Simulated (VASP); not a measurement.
Input of a VASP 6.6.1 run:

INCAR

```
SYSTEM = NiBi
ADDGRID = .False.
ALGO = Normal
EDIFF = 1E-8
ENCUT = 900
ISIF = 2
ISMEAR = 1
ISPIN = 2
LASPH = .True.
LCHARG = .False.
LMAXMIX = 4
LORBIT = 11
LREAL = .False.
LWAVE = .False.
MAGMOM = 0 0 1 1
NBANDS = 27
NELM = 100
PREC = Accurate
SIGMA = 0.1
```

KPOINTS

```
k-points
0
Gamma
  16 16 11
  0 0 0
```

POSCAR

```
NiBi
1.0
    4.1179380196      0.0000000000      0.0000000000
   -2.0589690098      3.5662389362      0.0000000000
    0.0000000000      0.0000000000      5.2438096600
Bi Ni
2 2
Direct
    0.6666666667      0.3333333333      0.7500000000
    0.3333333333      0.6666666667      0.2500000000
    0.0000000000      0.0000000000      0.0000000000
    0.0000000000      0.0000000000      0.5000000000
```

Potentials or basis: VASP PAW LDA potentials, release 64 (Bi, Ni).

The run is started by

```bash
$ cat potpaw_LDA.64/Bi/POTCAR potpaw_LDA.64/Ni/POTCAR > POTCAR
$ mpirun -np 1 vasp_std > vasp.out
```

(1) Predict the net moment.

(2) Predict the pressure.

(3) Predict the band gap on the k mesh.

## Answers

(1) 0.00 μB per cell.

(2) -5.0 GPa.

(3) none (metal or under the smearing width).

Caveat: spin-orbit coupling is left out, which moves the levels of the heavy elements.

Cost: the LDA single point behind this (4 atoms in its input) took 24 min on one MPI rank of Intel Xeon Platinum 8375C (Ice Lake). The host was shared with other jobs.
